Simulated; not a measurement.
# SnSe2 (P-3m1): further runs

Runs on SnSe2. Level: PBEsol. Tasks: relaxation of cell and atoms.

Program: an electronic-structure code. These are calculated values, not measurements. Logs are shortened: lines on timing, memory, paths and dates and some standing lists are left out, and cuts for length are marked.

## (1) The structure

It takes space group P-3m1 (No. 164, trigonal). The conventional cell has a = 3.811 Å, b = 3.811 Å, c = 6.136 Å, α = 90.00°, β = 90.00°, γ = 120.00°. Sn (site symmetry -3m) has 6 Se at 2.68 Å as nearest neighbours. Se (site symmetry 3m) has 3 Sn at 2.68 Å as nearest neighbours.

## (2) Relaxation of cell and atoms, PBEsol, target pressure 20 GPa, at which the enthalpy is minimised

input.yaml reads:

```yaml
crystal:
  lattice:
    - [3.811, 0.0, 0.0]
    - [-1.9055, 3.3004228138, 0.0]
    - [0.0, 0.0, 6.136]
  atoms:
    - { symbol: Sn, position: [0.0, 0.0, 0.0] }
    - { symbol: Se, position: [0.6666666667, 0.3333333333, 0.751] }
    - { symbol: Se, position: [0.3333333333, 0.6666666667, 0.249] }
kpoints:
  mp_grid: { grid: [8, 8, 5] }
scf:
  occupations: { method: fermi_dirac, width: 0.05 }
hamiltonian:
  xc: pbesol
  pseudopotentials: { kind: all_electron, lapw: { basis_error: 0.002 } }
output:
  forces: true
  stress: true
relax:
  f_tol: 0.005
  max_steps: 60
  cell: { p_target: 20 }
```

Potentials or basis: all-electron LAPW, scalar-relativistic.

Launch:

```bash
$ dft run input.yaml --threads 2 --pin off --max-ram 8192MiB --backend cpu --events-out ev --progress --plain --runs-dir out
```

The log of the run:

```text
Warning: RAYON_NUM_THREADS=2 ignored (pool sized by the plan → 2); use --threads N
The last accepted step is kept in <dir> (removed where the run ends without a failure and the disk answers)
LAPW: plane waves up to 8.254 Å⁻¹, error target 2.0e-3 eV per atom; small_component_spin mean_spin; Se in spheres of 1.247 Å, 24 of its electrons in bands, Dirac shells []; Sn in spheres of 1.351 Å, 22 of its electrons in bands, Dirac shells [] (how accurate: hamiltonian.pseudopotentials.lapw.basis_error, Limitations)
Engine: dft, aarch64-unknown-linux-gnu
Pseudopotentials: kind: all_electron
Pseudopotential: Sn, LAPW, valence charge 22, lapw/all_electron/scalar/gaussian/Sn, Koelling and Harmon's equation, gaussian nucleus
Pseudopotential: Se, LAPW, valence charge 24, lapw/all_electron/scalar/gaussian/Se, Koelling and Harmon's equation, gaussian nucleus
Functional definition: PBEsol
  exchange = pbesol_x
  correlation = pbesol_c
Crystal: 3 atoms, lattice volume = 77.178 Å³
Basis set: ecut = 259.5445657778066 eV, 713 PW (Γ), exchange–correlation at level 2
Bands: 42, of which v1, the nominal top of the filled ones, is band 35 counted from 1 (34 counted from 0)
Symmetry: 12 space group operations
Space group: P-3m1 (ITA 164), of the structure as read, at distance tolerance 4.3e-5 Å
k-points: 40 of 320
Non-local potential: Sn, projectors of the file, none
Non-local potential: Se, projectors of the file, none
Initial density: superposition of atomic densities (chi_scale 0.1, normalization cell, long waves kept (reshape's long-wave potential 0.16 eV rms))
Initial wavefunctions: plane waves of lowest kinetic energy (no species holds an atomic orbital)
Functional: x = pbesol(κ = 0.804, μ = 0.12345679012345678), c = pbesol(β = 0.046)
iter 1 solved again at ethr=1.12e-3 eV; its pass at ethr=1.00e-1 eV (dr2=7.85e-1 eV) is discarded
SCF iter   1: F=—  HF=-300177.914038 eV  |F-HF|=—  |Δ(HF+E_count)|=         —  Δρ=2.58e-2  dr2=7.85e-1  ethr=1.12e-3  ⟨swp⟩=2.0  Hψ=10741  notcnv=0
preconditioner: auto → Resta (q_TF=auto, 2.684 Å⁻¹)  ε∞=2.6  [insulator: Δε(μ)=1.096 eV  Ē_g=17.047 eV  σ=0.050 eV  W_gap=1.00  n_scr=22 (ndim 8)  ℏωp=21.6 eV  f_vac=0.147  D(μ)=0.00/eV (n_scr^D=0)  ε∞_Penn≈2.6]
SCF iter   2: F=—  HF=-300177.665839 eV  |F-HF|=—  |Δ(HF+E_count)|=   2.48e-1  Δρ=1.19e-2  dr2=1.32e-1  ethr=1.12e-3  ⟨swp⟩=2.1  Hψ=5164  notcnv=0
SCF iter   3: F=—  HF=-300177.640593 eV  |F-HF|=—  |Δ(HF+E_count)|=   2.52e-2  Δρ=5.23e-3  dr2=2.59e-2  ethr=1.88e-4  ⟨swp⟩=2.0  Hψ=5079  notcnv=0
iter 4 solved again at ethr=1.41e-6 eV; its pass at ethr=3.70e-5 eV (dr2=9.87e-4 eV) is discarded
SCF iter   4: F=—  HF=-300177.638212 eV  |F-HF|=—  |Δ(HF+E_count)|=         —  Δρ=1.03e-3  dr2=9.87e-4  ethr=1.41e-6  ⟨swp⟩=2.0  Hψ=8336  notcnv=0
the basis was enlarged: its passes take 54.1 KiB over the memory plan, 2 of 2 planned eigensolver slots
SCF iter   5: F=—  HF=-300177.638209 eV  |F-HF|=—  |Δ(HF+E_count)|=   2.83e-6  Δρ=2.56e-4  dr2=7.47e-5  ethr=1.41e-6  ⟨swp⟩=2.1  Hψ=4888  notcnv=0
SCF iter   6: F=—  HF=-300177.638229 eV  |F-HF|=—  |Δ(HF+E_count)|=   2.00e-5  Δρ=1.05e-4  dr2=9.19e-6  ethr=1.07e-7  ⟨swp⟩=3.0  Hψ=4970  notcnv=0
SCF iter   7: F=—  HF=-300177.638239 eV  |F-HF|=—  |Δ(HF+E_count)|=   9.36e-6  Δρ=4.56e-5  dr2=1.96e-6  ethr=1.31e-8  ⟨swp⟩=3.0  Hψ=5039  notcnv=0
SCF iter   8: F=—  HF=-300177.638242 eV  |F-HF|=—  |Δ(HF+E_count)|=   3.64e-6  Δρ=1.02e-5  dr2=1.31e-7  ethr=2.80e-9  ⟨swp⟩=3.0  Hψ=5171  notcnv=0
SCF iter   9: F=-300177.638243 eV  HF=-300177.638243 eV  |F-HF|=2.62e-9  |Δ(HF+E_count)|=   3.17e-7  Δρ=3.01e-6  dr2=1.09e-8  ethr=1.87e-10  ⟨swp⟩=3.0  Hψ=5194  notcnv=0
SCF 1 converged in 9 iterations: F = -300177.638243 eV  dr2 = 1.09e-8
relax step   1: F+E_penalty+E_count = -300177.63824265 eV  Δ(F+E_penalty+E_count) = +0.000e0 eV  max|allowed force component| = 5.983e-1 eV/Å  Δτ_max = 0.0000 Å  P = +2.510 GPa  Ω = 77.178 Å³  (9 SCF iters, accepted)
Crystal: 3 atoms, lattice volume = 66.704 Å³
Basis set: ecut = 286.0491960176748 eV, 713 PW (Γ), exchange–correlation at level 2
Initial density: handed on by an earlier stage of this run
Initial wavefunctions: those handed on with the density
iter 1 solved again at ethr=1.75e-5 eV; its pass at ethr=1.00e-1 eV (dr2=1.22e-2 eV) is discarded
SCF iter   1: F=—  HF=-300177.364844 eV  |F-HF|=—  |Δ(HF+E_count)|=         —  Δρ=3.90e-3  dr2=1.18e-2  ethr=1.75e-5  ⟨swp⟩=4.1  Hψ=9855  notcnv=0
preconditioner: auto → Resta (q_TF=auto, 2.750 Å⁻¹)  ε∞=2.7  [insulator: Δε(μ)=0.558 eV  Ē_g=17.899 eV  σ=0.050 eV  W_gap=0.99  n_scr=22 (ndim 8)  ℏωp=23.2 eV  f_vac=0.087  D(μ)=0.01/eV (n_scr^D=0)  ε∞_Penn≈2.7]
SCF iter   2: F=—  HF=-300177.360777 eV  |F-HF|=—  |Δ(HF+E_count)|=   4.07e-3  Δρ=2.08e-3  dr2=3.31e-3  ethr=1.69e-5  ⟨swp⟩=2.0  Hψ=4732  notcnv=0
SCF iter   3: F=—  HF=-300177.360033 eV  |F-HF|=—  |Δ(HF+E_count)|=   7.43e-4  Δρ=6.19e-4  dr2=4.03e-4  ethr=4.73e-6  ⟨swp⟩=3.0  Hψ=4861  notcnv=0
SCF iter   4: F=—  HF=-300177.359953 eV  |F-HF|=—  |Δ(HF+E_count)|=   8.04e-5  Δρ=2.23e-4  dr2=4.36e-5  ethr=5.75e-7  ⟨swp⟩=2.3  Hψ=4745  notcnv=0
[... 42 lines left out ...]
SCF 5 converged in 5 iterations: F = -300176.846963 eV  dr2 = 7.62e-9
relax step   5: F+E_penalty+E_count = -300176.84696251 eV  Δ(F+E_penalty+E_count) = -1.319e-1 eV  max|allowed force component| = 9.605e-3 eV/Å  Δτ_max = 0.0140 Å  P = +20.761 GPa  Ω = 58.529 Å³  (5 SCF iters, accepted)
Crystal: 3 atoms, lattice volume = 58.923 Å³
Basis set: ecut = 310.70749372251566 eV, 713 PW (Γ), exchange–correlation at level 2
iter 1 solved again at ethr=5.82e-7 eV; its pass at ethr=1.00e-1 eV (dr2=4.08e-4 eV) is discarded
SCF iter   1: F=—  HF=-300176.898679 eV  |F-HF|=—  |Δ(HF+E_count)|=         —  Δρ=8.05e-4  dr2=4.37e-4  ethr=5.82e-7  ⟨swp⟩=4.2  Hψ=10427  notcnv=0
preconditioner: auto → LDOS  [metal: Δε(μ)=0.105 eV  Ē_g=18.046 eV  σ=0.050 eV  W_gap=0.42  n_scr=22 (ndim 8)  ℏωp=24.7 eV  f_vac=0.033  D(μ)=0.70/eV (n_scr^D=2)  β→1.0]
iter 2 solved again at ethr=5.42e-8 eV; its pass at ethr=5.82e-7 eV (dr2=3.79e-5 eV) is discarded
SCF iter   2: F=—  HF=-300176.898533 eV  |F-HF|=—  |Δ(HF+E_count)|=   1.45e-4  Δρ=2.10e-4  dr2=3.78e-5  ethr=5.42e-8  ⟨swp⟩=2.0  Hψ=8293  notcnv=0
SCF iter   3: F=—  HF=-300176.898522 eV  |F-HF|=—  |Δ(HF+E_count)|=   1.08e-5  Δρ=5.38e-5  dr2=4.66e-6  ethr=5.40e-8  ⟨swp⟩=3.0  Hψ=4906  notcnv=0
SCF iter   4: F=-300176.898521 eV  HF=-300176.898521 eV  |F-HF|=3.32e-9  |Δ(HF+E_count)|=   1.51e-6  Δρ=9.83e-6  dr2=4.58e-8  ethr=6.66e-9  ⟨swp⟩=2.6  Hψ=4643  notcnv=0
SCF 6 converged in 4 iterations: F = -300176.898521 eV  dr2 = 4.58e-8
[... 13 lines left out ...]
Basis set: ecut = 310.8982090709593 eV, 713 PW (Γ), exchange–correlation at level 2
iter 1 solved again at ethr=4.44e-8 eV; its pass at ethr=1.00e-1 eV (dr2=3.10e-5 eV) is discarded
SCF iter   1: F=—  HF=-300176.892369 eV  |F-HF|=—  |Δ(HF+E_count)|=         —  Δρ=1.36e-4  dr2=1.48e-5  ethr=4.44e-8  ⟨swp⟩=5.0  Hψ=10164  notcnv=0
preconditioner: auto → LDOS  [metal: Δε(μ)=0.109 eV  Ē_g=18.037 eV  σ=0.050 eV  W_gap=0.45  n_scr=22 (ndim 8)  ℏωp=24.7 eV  f_vac=0.033  D(μ)=0.76/eV (n_scr^D=2)  β→1.0]
SCF iter   2: F=—  HF=-300176.892366 eV  |F-HF|=—  |Δ(HF+E_count)|=   3.54e-6  Δρ=4.76e-5  dr2=1.64e-6  ethr=2.11e-8  ⟨swp⟩=3.0  Hψ=4720  notcnv=0
iter 3 solved again at ethr=7.28e-11 eV; its pass at ethr=2.35e-9 eV (dr2=5.10e-8 eV) is discarded
SCF iter   3: F=—  HF=-300176.892365 eV  |F-HF|=—  |Δ(HF+E_count)|=   1.02e-6  Δρ=8.29e-6  dr2=5.10e-8  ethr=7.28e-11  ⟨swp⟩=2.0  Hψ=8169  notcnv=0
SCF iter   4: F=-300176.892365 eV  HF=-300176.892365 eV  |F-HF|=4.31e-9  |Δ(HF+E_count)|=   9.39e-8  Δρ=2.34e-6  dr2=1.79e-9  ethr=7.28e-11  ⟨swp⟩=2.5  Hψ=4636  notcnv=0
SCF 8 converged in 4 iterations: F = -300176.892365 eV  dr2 = 1.79e-9
relax step   8: F+E_penalty+E_count = -300176.89236483 eV  Δ(F+E_penalty+E_count) = +5.215e-3 eV  max|allowed force component| = 1.329e-3 eV/Å  Δτ_max = 0.0029 Å  P = +20.017 GPa  Ω = 58.869 Å³  (4 SCF iters, accepted)
Basis set: ecut = 310.8982090709593 eV, 723 PW (Γ), exchange–correlation at level 2
iter 1 solved again at ethr=1.84e-11 eV; its pass at ethr=1.00e-1 eV (dr2=1.29e-8 eV) is discarded
SCF iter   1: F=—  HF=-300176.893118 eV  |F-HF|=—  |Δ(HF+E_count)|=         —  Δρ=2.06e-5  dr2=1.27e-8  ethr=1.84e-11  ⟨swp⟩=7.0  Hψ=12859  notcnv=0
preconditioner: auto → LDOS  [metal: Δε(μ)=0.109 eV  Ē_g=18.036 eV  σ=0.050 eV  W_gap=0.45  n_scr=22 (ndim 8)  ℏωp=24.7 eV  f_vac=0.031  D(μ)=0.76/eV (n_scr^D=2)  β→1.0]
iter 2 solved again at ethr=1.00e-12 eV; its pass at ethr=1.81e-11 eV (dr2=1.24e-10 eV) is discarded
SCF iter   2: F=-300176.893120 eV  HF=-300176.893120 eV  |F-HF|=3.49e-9  |Δ(HF+E_count)|=   1.23e-6  Δρ=6.67e-7  dr2=1.24e-10  ethr=3.72e-12 (applied; sched 1.00e-12)  ⟨swp⟩=2.0  Hψ=8555  notcnv=0
SCF 9 converged in 2 iterations: F = -300176.893120 eV  dr2 = 1.24e-10
relax step   9: F+E_penalty+E_count = -300176.89311968 eV  Δ(F+E_penalty+E_count) = -7.549e-4 eV  max|allowed force component| = 1.464e-3 eV/Å  Δτ_max = 0.0000 Å  P = +20.014 GPa  Ω = 58.869 Å³  stress off target by 3.68e-2 GPa  SCF on the basis re-selected at this cell (its energy is not comparable with the rows above)  (2 SCF iters)
basis re-selected at this cell: Δ(F+E_penalty+E_count) = -7.549e-4 eV, ΔP = -0.004 GPa vs the last step (what re-selecting the basis moved, after the strain that the cell walked since its last selection, with what the two solves' SCF thresholds leave and, on support functions, any second-order correction that the steps lacked; it is no measure of the basis error at this ecutwfc). The dense FFT grid was sized anew with the basis: this SCF ran on 24×24×30 points, the steps before it on 24×24×36, so part of this shift can come from that change (see relax.cell in the input reference). This SCF's stress stands 3.68e-2 GPa from its target on what of the cell is left free (relax.cell.stress_tol is 5.00e-2 GPa) and its largest allowed force component is 1.46e-3 eV/Å (relax.f_tol is 5.00e-3 eV/Å): within both
SCF converged after 2 iterations
Free energy (F): -300176.893120 eV
Harris-Foulkes:  -300176.893120 eV  (|F-HF|=3.49e-9)
Internal energy: -300176.886470 eV  (E = F + TS)
E sigma→0 (E₀):  -300176.889795 eV
Entropy (-TS):   -0.006650 eV (-2.217 meV/atom)
Fermi energy:    15.054129 eV
--- Per-component energies (eV) ---
  E_band       = -3598.154478
  E_kinetic    = 311993.097013
  E_xc         = -9128.276661
  E_electrostatic = -603041.706823  (all electrons and nuclei)
  E_smearing   = -0.006650  (= −TS)
  E_closure    = 0.000000  (closes the sum)
  E_atoms      = -300164.731621  (free atoms, spherical and without spin; not in F)
  Σ components = -300176.893120   (vs F -300176.893120, Δ=0.00e0)
  Basis errors (estimates in eV, not in F): energy 1.3e-3 per atom: plane waves 1.3e-3 (7.5e-4 summed), levels above the bands 2.2e-63, relativity 5.4e-8, radial functions 2.9e-5, core shells 1.8e-6; eigenvalues (radial functions only) 4.5e-7; not estimated: angular momenta, meshes, grids; target (lapw.basis_error) 2.0e-3; muffin-tin radii Se 1.140 Å, Sn 1.234 Å
--- Forces (eV/Å), atoms counted from 1 ---
  atom   1  Sn     0.00000000    -0.00000000     0.00000000
  atom   2  Se     0.00000000    -0.00000000    -0.00146358
  atom   3  Se    -0.00000000     0.00000000     0.00146358
  max |Σ_I F_I| component: 5.78e-19 eV/Å
--- Stress (GPa, compression-positive) ---
       20.036786       0.000000      -0.000000
        0.000000      20.036786      -0.000000
       -0.000000      -0.000000      19.967488
  P = ⅓ Tr σ = 20.0137 GPa (200.137 kbar)
--- Relaxed structure (8 steps of the walk, 8 accepted, 1 SCFs on fresh bases) ---
  F+E_penalty+E_count = -300176.89311968 eV   max|allowed force component| = 1.464e-3 eV/Å   (the final SCF, on the basis selected at the relaxed cell)
  cell:  # Å, volume = 58.8687 Å³
    - [3.6206598113674118, 7.815062603354561e-33, -1.0009351823320404e-16]
    - [-1.8103299056837059, 3.1355833751055524, 5.004675911660202e-17]
    - [-1.6115818102362453e-16, 5.922784690071519e-33, 5.18535369961185]
  atoms:
    - { symbol: Sn, position: [5.541596934592647e-34, -7.111898238915102e-35, -2.3738919364399497e-66] }
    - { symbol: Se, position: [0.6666666666666665, 0.3333333333333333, 0.6931108643062635] }
    - { symbol: Se, position: [0.3333333333333333, 0.6666666666666666, 0.30688913569373694] }
```

It took 60 s on 2 threads of Arm Neoverse V2, shared host; peak memory 0.44 GiB.

What came out:

```yaml
Free_energy: -300176.8931 eV
Relaxed_volume: 19.62 Å³/atom
Relaxed_cell: a = 3.621 Å, b = 3.621 Å, c = 5.185 Å, α = 90.00°, β = 90.00°, γ = 120.00°
Space_group_after_relaxing_to_0.05_Å: P-3m1 (No. 164)
Energy_change_on_relaxing_the_enthalpy_is_what_falls: +248.4 meV/atom
Ionic_steps: 9
Pressure_after_relaxing: 20.0 GPa
```

Step by step:
```tsv
step	energy change (eV)	largest force (eV/Å)	volume (Å³)
1	0.0000	0.5983	77.18
2	0.2783	0.9250	66.70
3	0.6660	0.6266	60.46
4	0.9232	0.2332	57.62
5	0.7913	0.0096	58.53
6	0.7397	0.0816	58.92
7	0.7407	0.0166	58.91
8	0.7459	0.0013	58.87
9	0.7451	0.0015	58.87
```

Final structure:
```
Sn Se
1.0
     3.62066    0.00000    0.00000
    -1.81033    3.13558    0.00000
     0.00000    0.00000    5.18535
Sn Se
1 2
Direct
  0.00000 0.00000 0.00000
  0.66667 0.33333 0.69311
  0.33333 0.66667 0.30689
```

Caveat: the volume moved by over 15 %; this functional lacks dispersion, which binds the layers, so the pressure and a relaxed spacing across them are unreliable.

## (3) Relaxation of cell and atoms, PBEsol, target pressure 30 GPa, at which the enthalpy is minimised

input.yaml, as its differences from that of step 2:

```diff
@@ -22,2 +22,2 @@
   max_steps: 60
-  cell: { p_target: 20 }
+  cell: { p_target: 30 }
```

Potentials or basis: all-electron LAPW, scalar-relativistic.

Launch:

```bash
$ dft run input.yaml --threads 2 --pin off --max-ram 8192MiB --backend cpu --events-out ev --progress --plain --runs-dir out
```

It took 70 s on 2 threads of Arm Neoverse V2, shared host; peak memory 0.44 GiB.

The run converged. Its results:

| Property | Result |
| --- | --- |
| Free energy | -300176.3499 eV |
| Relaxed volume | 18.45 Å³/atom |
| Relaxed cell | a = 3.528 Å, b = 3.528 Å, c = 5.134 Å, α = 90.00°, β = 90.00°, γ = 120.00° |
| Space group after relaxing (to 0.05 Å) | P-3m1 (No. 164) |
| Energy change on relaxing (the enthalpy is what falls) | +429.4 meV/atom |
| Ionic steps | 11 |
| Pressure after relaxing | 30.0 GPa |

The path:
```
step  energy change (eV)  largest force (eV/Å)  volume (Å³)
   1              0.0000                0.5983        77.18
   2              0.3590                1.3938        66.62
   3              0.9038                1.1079        59.07
   4              1.4413                0.5278        54.71
   5              1.4229                0.0313        54.67
   6              1.2880                0.0179        55.36
   7              1.2925                0.0170        55.34
   8              1.2902                0.0038        55.35
   9              1.2896                0.0038        55.35
  10              1.2883                0.0008        55.36
  11              1.2883                0.0007        55.36
```

Final structure:
```cif
data_structure
_symmetry_space_group_name_H-M 'P 1'
_symmetry_Int_Tables_number 1
_cell_length_a 3.5284
_cell_length_b 3.5284
_cell_length_c 5.1343
_cell_angle_alpha 90.000
_cell_angle_beta 90.000
_cell_angle_gamma 120.000
_cell_volume 55.36
loop_
_atom_site_label
_atom_site_type_symbol
_atom_site_fract_x
_atom_site_fract_y
_atom_site_fract_z
_atom_site_occupancy
Sn1 Sn 0.00000 0.00000 0.00000 1
Se1 Se 0.66667 0.33333 0.68907 1
Se2 Se 0.33333 0.66667 0.31093 1
```

Caveat: the volume moved by over 15 %; this functional lacks dispersion, which binds the layers, so the pressure and a relaxed spacing across them are unreliable.
